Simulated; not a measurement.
# BaFeO3 (Pm-3m): a series of runs

One crystal, BaFeO3, is run at these levels: PBEsol; tasks: single point.

Program: an electronic-structure code. These are calculated values, not measurements. Logs are shortened: lines on timing, memory, paths and dates and some standing lists are left out, and cuts for length are marked.

## 1. The crystal as given

Symmetry: Pm-3m, No. 221, cubic system. The conventional cell has a = 4.020 Å, b = 4.020 Å, c = 4.020 Å, α = 90.00°, β = 90.00°, γ = 90.00°. Ba (site symmetry m-3m) has 12 O at 2.84 Å as nearest neighbours. Fe (site symmetry m-3m) has 6 O at 2.01 Å as nearest neighbours. O (site symmetry 4/mmm) is surrounded by 2 Fe at 2.01 Å.

## 2. Single point, PBEsol, collinear spin, ferromagnetic start, 12.21 Å³/atom (volume scaled by 0.94)

The input, input.yaml:

```yaml
crystal:
  lattice:
    - [3.937936157, 0.0, 0.0]
    - [0.0, 3.937936157, 0.0]
    - [0.0, 0.0, 3.937936157]
  atoms:
    - { symbol: Ba, position: [0.0, 0.0, 0.0] }
    - { symbol: Fe, position: [0.5, 0.5, 0.5], spin: 3.0 }
    - { symbol: O, position: [0.5, 0.0, 0.5] }
    - { symbol: O, position: [0.0, 0.5, 0.5] }
    - { symbol: O, position: [0.5, 0.5, 0.0] }
kpoints:
  mp_grid: { grid: [7, 7, 7] }
scf:
  occupations: { method: fermi_dirac, width: 0.05 }
hamiltonian:
  xc: pbesol
  pseudopotentials: { kind: all_electron, lapw: { basis_error: 0.001 } }
magnetization:
  spin_polarized: true
output:
  forces: true
  stress: true
  eigenvalues: true
```

Potentials or basis: all-electron LAPW, scalar-relativistic.

The run is started by

```bash
$ dft run input.yaml --threads 4 --pin off --max-ram 14336MiB --backend cpu --events-out ev --progress --plain --runs-dir out
```

Standard output:

```text
Warning: RAYON_NUM_THREADS=4 ignored (pool sized by the plan → 4); use --threads N
LAPW: plane waves up to 10.549 Å⁻¹, error target 1.0e-3 eV per atom; small_component_spin mean_spin; O in spheres of 0.891 Å, 8 of its electrons in bands, Dirac shells []; Fe in spheres of 1.078 Å, 16 of its electrons in bands, Dirac shells []; Ba in spheres of 1.115 Å, 28 of its electrons in bands, Dirac shells [] (how accurate: hamiltonian.pseudopotentials.lapw.basis_error, Limitations)
Engine: dft, x86_64-unknown-linux-gnu
Pseudopotentials: kind: all_electron
Pseudopotential: Ba, LAPW, valence charge 28, lapw/all_electron/scalar/gaussian/Ba, Koelling and Harmon's equation, gaussian nucleus
Pseudopotential: Fe, LAPW, valence charge 16, lapw/all_electron/scalar/gaussian/Fe, Koelling and Harmon's equation, gaussian nucleus
Pseudopotential: O, LAPW, valence charge 8, lapw/all_electron/scalar/gaussian/O, Koelling and Harmon's equation, gaussian nucleus
Functional definition: PBEsol
  exchange = pbesol_x
  correlation = pbesol_c
Crystal: 5 atoms, lattice volume = 61.067 Å³
Basis set: ecut = 423.96690737392265 eV, 1213 PW (Γ), exchange–correlation at level 2
Bands: 43, of which v1, the nominal top of the filled ones, is band 34 counted from 1 (33 counted from 0)
Symmetry: 48 space group operations
Space group: Pm-3m (ITA 221), of the structure as read, at distance tolerance 3.9e-5 Å
Magnetic group: BNS 221.92 (UNI 1594), of the structure as read, at distance tolerance 3.9e-5 Å
k-points: 20 of 343
Non-local potential: Ba, projectors of the file, none
Non-local potential: Fe, projectors of the file, none
Non-local potential: O, projectors of the file, none
Initial density: superposition of atomic densities (chi_scale 0.1, normalization cell, long waves kept (reshape's long-wave potential 0.00 eV rms))
Starting moments: Σ|m| = 3 μB on 1 of 5 sites
Initial wavefunctions: plane waves of lowest kinetic energy (no species holds an atomic orbital)
Functional: x = pbesol(κ = 0.804, μ = 0.12345679012345678), c = pbesol(β = 0.046)
iter 1 solved again at ethr=1.25e-2 eV; its pass at ethr=1.00e-1 eV (dr2=8.49e0 eV) is discarded
SCF iter   1: F=—  HF=-262017.478487 eV  |F-HF|=—  |Δ(HF+E_count)|=         —  Δρ=6.57e-2 (↑4.99e-2 ↓6.57e-2)  dr2=8.48e0  dr2_m=2.79e-1  M=3.991 μB ∫|m|=4.043 μB  β_m=0.30  ethr=1.25e-2  ⟨swp⟩=2.0  Hψ=11080  notcnv=0
Mixer restart at iter 1: flushing history
preconditioner: auto → Resta (q_TF=auto, 2.778 Å⁻¹)  ε∞=4.9  [insulator: Δε(μ)=0.121 eV  Ē_g=14.449 eV  σ=0.050 eV  W_gap=0.52  n_scr=26 (ndim 8)  ℏωp=28.5 eV  f_vac=0.000  D(μ)=0.63/eV (n_scr^D=0)  ε∞_Penn≈4.9]
[... 13 lines left out ...]
SCF iter  11: F=-262015.643000 eV  HF=-262015.643000 eV  |F-HF|=1.70e-8  |Δ(HF+E_count)|=   3.45e-7  Δρ=4.61e-6 (↑4.61e-6 ↓4.61e-6)  dr2=6.61e-8  dr2_m=2.20e-10  M=3.812 μB ∫|m|=3.852 μB  ethr=1.04e-9  ⟨swp⟩=2.8  Hψ=5276  notcnv=0
SCF 1 converged in 11 iterations: F = -262015.643000 eV  dr2 = 6.61e-8
SCF converged after 11 iterations
Magnetization: 3.8124 μB (35.9062 up, 32.0938 down)
Absolute magnetization: 3.8521 μB (∫|ρ↑−ρ↓|)
Spin contamination: 0.0580 ħ² per cell (⟨S²⟩ above its minimum at these occupations)
Per-site moments (μB) at R_I (Å): [(0.013999423719475601, 1.1154212427680386), (3.066068669742034, 1.0779930070309642), (0.19005196214697095, 0.890975042129125), (0.19005196214697095, 0.890975042129125), (0.19005196214697095, 0.890975042129125)]
Free energy (F): -262015.643000 eV
Harris-Foulkes:  -262015.643000 eV  (|F-HF|=1.70e-8)
Internal energy: -262015.636223 eV  (E = F + TS)
E sigma→0 (E₀):  -262015.639611 eV
Entropy (-TS):   -0.006777 eV (-1.355 meV/atom)
Fermi energy:    12.958342 eV
--- Per-component energies (eV) ---
  E_band       = -5212.619068
  E_kinetic    = 276950.115057
  E_xc         = -7473.097055
  E_electrostatic = -531492.654225  (all electrons and nuclei)
  E_smearing   = -0.006777  (= −TS)
  E_closure    = 0.000000  (closes the sum)
  E_atoms      = -261978.016630  (free atoms, spherical and without spin; not in F)
  Σ components = -262015.643000   (vs F -262015.643000, Δ=0.00e0)
  Basis errors (estimates in eV, not in F): energy 5.2e-4 per atom: plane waves 4.7e-4 (2.7e-4 summed), levels above the bands 2.1e-89, relativity 5.7e-8, radial functions 4.7e-5, core shells 3.1e-7; eigenvalues (radial functions only) 1.3e-5; not estimated: angular momenta, meshes, grids; target (lapw.basis_error) 1.0e-3; muffin-tin radii O 0.891 Å, Fe 1.078 Å, Ba 1.115 Å
--- Forces (eV/Å), atoms counted from 1 ---
  atom   1  Ba     0.00000000     0.00000000    -0.00000000
  atom   2  Fe     0.00000000     0.00000000    -0.00000000
  atom   3  O      0.00000000    -0.00000000    -0.00000000
  atom   4  O      0.00000000    -0.00000000    -0.00000000
  atom   5  O      0.00000000    -0.00000000     0.00000000
  max |Σ_I F_I| component: 7.86e-29 eV/Å
--- Stress (GPa, compression-positive) ---
       -4.813188       0.000000       0.000000
        0.000000      -4.813188       0.000000
        0.000000       0.000000      -4.813188
  P = ⅓ Tr σ = -4.8132 GPa (-48.132 kbar)
--- Band table (eV; the first three rows and the last of 40) ---
  k-point 0 ↑: bands = ["-490.3021", "-490.3021", "-490.3021", "-221.0536", "-158.2723", "-158.2723", "-158.2723", "-76.9101", "-67.2090", "-67.2090", "-67.2071", "-67.2071", "-67.2071", "-43.0217", "-43.0217", "-43.0217", "-11.9270", "-4.9789", "-3.9488", "-3.9488", "2.8349", "2.8349", "2.8349", "9.0976", "9.0976", "9.0976", "9.3695", "9.3695", "9.3695", "10.6040", "10.6040", "11.0411", "11.0411", "11.0411", "12.1058", "12.1058", "12.1058", "17.6924", "17.6924", "19.5909", "20.9031", "20.9031", "20.9031"]
  k-point 1 ↑: bands = ["-490.3021", "-490.3021", "-490.3021", "-221.0536", "-158.2723", "-158.2723", "-158.2723", "-76.9101", "-67.2090", "-67.2090", "-67.2072", "-67.2072", "-67.2071", "-43.0220", "-43.0217", "-43.0217", "-11.8973", "-4.9952", "-3.9925", "-3.9419", "2.8812", "2.8812", "2.9399", "8.4209", "9.0273", "9.0273", "9.2313", "9.2313", "9.3733", "10.6035", "10.8236", "10.8772", "11.1370", "11.1370", "12.0721", "12.0721", "12.2260", "18.0585", "18.0965", "20.0744", "20.9468", "21.2094", "21.2094"]
  k-point 2 ↑: bands = ["-490.3021", "-490.3021", "-490.3021", "-221.0536", "-158.2723", "-158.2723", "-158.2723", "-76.9101", "-67.2090", "-67.2090", "-67.2072", "-67.2072", "-67.2071", "-43.0226", "-43.0216", "-43.0216", "-11.8288", "-5.0744", "-4.0376", "-3.9264", "2.9905", "2.9905", "3.1713", "7.4604", "8.8601", "8.8601", "8.9593", "8.9593", "9.3817", "10.5366", "10.5818", "10.6136", "11.2719", "11.2719", "12.0640", "12.0640", "12.7135", "18.9038", "19.1208", "21.0547", "21.3285", "21.9085", "21.9085"]
  k-point 19 ↓: bands = ["-490.1446", "-490.1446", "-490.1446", "-221.0509", "-158.2695", "-158.2695", "-158.2695", "-73.2618", "-67.2052", "-67.2052", "-67.2035", "-67.2035", "-67.2035", "-39.4679", "-39.4679", "-39.4679", "-11.5606", "-3.8862", "-3.7744", "-3.7744", "2.1620", "2.1620", "2.2899", "6.6697", "8.3044", "8.3044", "9.9570", "10.1428", "10.1428", "12.4764", "12.4764", "12.5647", "14.4557", "14.4737", "14.4737", "16.9477", "16.9477", "19.7767", "19.8111", "19.8111", "22.8197", "22.8197", "23.4951"]
```

Run time: 31 s. Hardware: 4 threads of Intel Xeon at 2.50GHz (Skylake/Cascade Lake), shared host; peak memory 0.7 GiB.

What came out:

```
Free energy            : -262015.6430 eV
Pressure               : -4.8 GPa
Band gap on the k mesh : none (metal or under the smearing width)
Net moment             : 3.81 μB per cell
Absolute moment        : 3.85 μB per cell
Site moments           : Ba +0.01; Fe +3.07; O +0.19 μB
```

Caveat: a cell with one magnetic atom can't hold antiferromagnetic order, which such compounds often take; semilocal functionals often make such compounds metallic where correlation or magnetic order opens a gap, which also shifts bond lengths.

## 3. Single point, PBEsol, collinear spin, ferromagnetic start, 12.47 Å³/atom (volume scaled by 0.96)

Changes to input.yaml since step 2:

```diff
@@ -2,5 +2,5 @@
   lattice:
-    - [3.937936157, 0.0, 0.0]
-    - [0.0, 3.937936157, 0.0]
-    - [0.0, 0.0, 3.937936157]
+    - [3.9656690155, 0.0, 0.0]
+    - [0.0, 3.9656690155, 0.0]
+    - [0.0, 0.0, 3.9656690155]
   atoms:
```

Potentials or basis: all-electron LAPW, scalar-relativistic.

The run is started by

```bash
$ dft run input.yaml --threads 4 --pin off --max-ram 14336MiB --backend cpu --events-out ev --progress --plain --runs-dir out
```

Run time: 32 s. Hardware: 4 threads of Intel Xeon at 2.50GHz (Skylake/Cascade Lake), shared host; peak memory 0.7 GiB.

It converged, with:

* Free energy: -262015.5923 eV
* Pressure: -7.6 GPa
* Band gap on the k mesh: none (metal or under the smearing width)
* Net moment: 3.83 μB per cell
* Absolute moment: 3.88 μB per cell
* Site moments: Ba +0.01; Fe +3.10; O +0.19 μB

Caveat: a cell with one magnetic atom can't hold antiferromagnetic order, which such compounds often take; semilocal functionals often make such compounds metallic where correlation or magnetic order opens a gap, which also shifts bond lengths.

## 4. Single point, PBEsol, collinear spin, ferromagnetic start, 12.73 Å³/atom (volume scaled by 0.98)

Changes to input.yaml since step 3:

```diff
@@ -2,5 +2,5 @@
   lattice:
-    - [3.9656690155, 0.0, 0.0]
-    - [0.0, 3.9656690155, 0.0]
-    - [0.0, 0.0, 3.9656690155]
+    - [3.9930193213, 0.0, 0.0]
+    - [0.0, 3.9930193213, 0.0]
+    - [0.0, 0.0, 3.9930193213]
   atoms:
```

The run is started by

```bash
$ dft run input.yaml --threads 4 --pin off --max-ram 14336MiB --backend cpu --events-out ev --progress --plain --runs-dir out
```

It took 33 s on 4 threads of Intel Xeon at 2.50GHz (Skylake/Cascade Lake), shared host; peak memory 0.7 GiB.

The run converged. Its results:

```yaml
Free_energy: -262015.5203 eV
Pressure: -10.1 GPa
Band_gap_on_the_k_mesh: none (metal or under the smearing width)
Net_moment: 3.85 μB per cell
Absolute_moment: 3.90 μB per cell
Site_moments: Ba +0.01; Fe +3.13; O +0.19 μB
```

Caveat: a cell with one magnetic atom can't hold antiferromagnetic order, which such compounds often take; semilocal functionals often make such compounds metallic where correlation or magnetic order opens a gap, which also shifts bond lengths.

## 5. Single point, PBEsol, collinear spin, ferromagnetic start, 12.99 Å³/atom

Changes to input.yaml since step 4:

```diff
@@ -2,5 +2,5 @@
   lattice:
-    - [3.9930193213, 0.0, 0.0]
-    - [0.0, 3.9930193213, 0.0]
-    - [0.0, 0.0, 3.9930193213]
+    - [4.02, 0.0, 0.0]
+    - [0.0, 4.02, 0.0]
+    - [0.0, 0.0, 4.02]
   atoms:
```

The run is started by

```bash
$ dft run input.yaml --threads 4 --pin off --max-ram 14336MiB --backend cpu --events-out ev --progress --plain --runs-dir out
```

Run time: 33 s. Hardware: 4 threads of Intel Xeon at 2.50GHz (Skylake/Cascade Lake), shared host; peak memory 0.7 GiB.

It converged, with:

| Property | Result |
| --- | --- |
| Free energy | -262015.4295 eV |
| Pressure | -12.3 GPa |
| Band gap on the k mesh | none (metal or under the smearing width) |
| Net moment | 3.86 μB per cell |
| Absolute moment | 3.92 μB per cell |
| Site moments | Ba +0.01; Fe +3.15; O +0.18 μB |

Caveat: a cell with one magnetic atom can't hold antiferromagnetic order, which such compounds often take; semilocal functionals often make such compounds metallic where correlation or magnetic order opens a gap, which also shifts bond lengths.

## 6. Single point, PBEsol, collinear spin, ferromagnetic start, 13.25 Å³/atom (volume scaled by 1.02)

Changes to input.yaml since step 5:

```diff
@@ -2,5 +2,5 @@
   lattice:
-    - [4.02, 0.0, 0.0]
-    - [0.0, 4.02, 0.0]
-    - [0.0, 0.0, 4.02]
+    - [4.0466232924, 0.0, 0.0]
+    - [0.0, 4.0466232924, 0.0]
+    - [0.0, 0.0, 4.0466232924]
   atoms:
```

Potentials or basis: all-electron LAPW, scalar-relativistic.

The run is started by

```bash
$ dft run input.yaml --threads 4 --pin off --max-ram 14336MiB --backend cpu --events-out ev --progress --plain --runs-dir out
```

It took 33 s on 4 threads of Intel Xeon at 2.50GHz (Skylake/Cascade Lake), shared host; peak memory 0.7 GiB.

The run converged. Its results:

```yaml
Free_energy: -262015.3219 eV
Pressure: -14.2 GPa
Band_gap_on_the_k_mesh: none (metal or under the smearing width)
Net_moment: 3.87 μB per cell
Absolute_moment: 3.93 μB per cell
Site_moments: Ba +0.01; Fe +3.18; O +0.18 μB
```

Caveat: a cell with one magnetic atom can't hold antiferromagnetic order, which such compounds often take; semilocal functionals often make such compounds metallic where correlation or magnetic order opens a gap, which also shifts bond lengths.

## 7. Single point, PBEsol, collinear spin, ferromagnetic start, 13.51 Å³/atom (volume scaled by 1.04)

Changes to input.yaml since step 6:

```diff
@@ -2,5 +2,5 @@
   lattice:
-    - [4.0466232924, 0.0, 0.0]
-    - [0.0, 4.0466232924, 0.0]
-    - [0.0, 0.0, 4.0466232924]
+    - [4.0729008034, 0.0, 0.0]
+    - [0.0, 4.0729008034, 0.0]
+    - [0.0, 0.0, 4.0729008034]
   atoms:
```

The run is started by

```bash
$ dft run input.yaml --threads 4 --pin off --max-ram 14336MiB --backend cpu --events-out ev --progress --plain --runs-dir out
```

It took 35 s on 4 threads of Intel Xeon at 2.50GHz (Skylake/Cascade Lake), shared host; peak memory 0.71 GiB.

It converged, with:

```yaml
Free_energy: -262015.1995 eV
Pressure: -15.9 GPa
Band_gap_on_the_k_mesh: none (metal or under the smearing width)
Net_moment: 3.88 μB per cell
Absolute_moment: 3.95 μB per cell
Site_moments: Ba +0.01; Fe +3.20; O +0.18 μB
```

Caveat: a cell with one magnetic atom can't hold antiferromagnetic order, which such compounds often take; semilocal functionals often make such compounds metallic where correlation or magnetic order opens a gap, which also shifts bond lengths.

## 8. Single point, PBEsol, collinear spin, ferromagnetic start, 13.77 Å³/atom (volume scaled by 1.06)

Changes to input.yaml since step 7:

```diff
@@ -2,5 +2,5 @@
   lattice:
-    - [4.0729008034, 0.0, 0.0]
-    - [0.0, 4.0729008034, 0.0]
-    - [0.0, 0.0, 4.0729008034]
+    - [4.0988435461, 0.0, 0.0]
+    - [0.0, 4.0988435461, 0.0]
+    - [0.0, 0.0, 4.0988435461]
   atoms:
```

The run is started by

```bash
$ dft run input.yaml --threads 4 --pin off --max-ram 14336MiB --backend cpu --events-out ev --progress --plain --runs-dir out
```

It took 35 s on 4 threads of Intel Xeon at 2.50GHz (Skylake/Cascade Lake), shared host; peak memory 0.71 GiB.

It converged, with:

| Property | Result |
| --- | --- |
| Free energy | -262015.0641 eV |
| Pressure | -17.4 GPa |
| Band gap on the k mesh | none (metal or under the smearing width) |
| Net moment | 3.90 μB per cell |
| Absolute moment | 3.97 μB per cell |
| Site moments | Ba +0.01; Fe +3.22; O +0.18 μB |

Caveat: a cell with one magnetic atom can't hold antiferromagnetic order, which such compounds often take; semilocal functionals often make such compounds metallic where correlation or magnetic order opens a gap, which also shifts bond lengths.

## 9. For comparison

An earlier run on the cell as given: functional PBEsol; potentials or basis all-electron LAPW, scalar-relativistic; cutoff 406 eV (chosen from the basis error); basis error allowed 0.001 eV/atom; k mesh 7 × 7 × 7; occupations fermi-dirac, width 0.05 eV; collinear spin, ferromagnetic start; starting moments [0.0, 3.0, 0.0, 0.0, 0.0] μB.

* Pressure: -12.3 GPa
* Band gap on the k mesh: none (metal or under the smearing width)
* Net moment: 3.86 μB per cell
* Absolute moment: 3.92 μB per cell
* Site moments: Ba +0.01; Fe +3.15; O +0.18 μB
* Loewdin charges: Ba +1.74; Fe +1.45; O -0.92 e
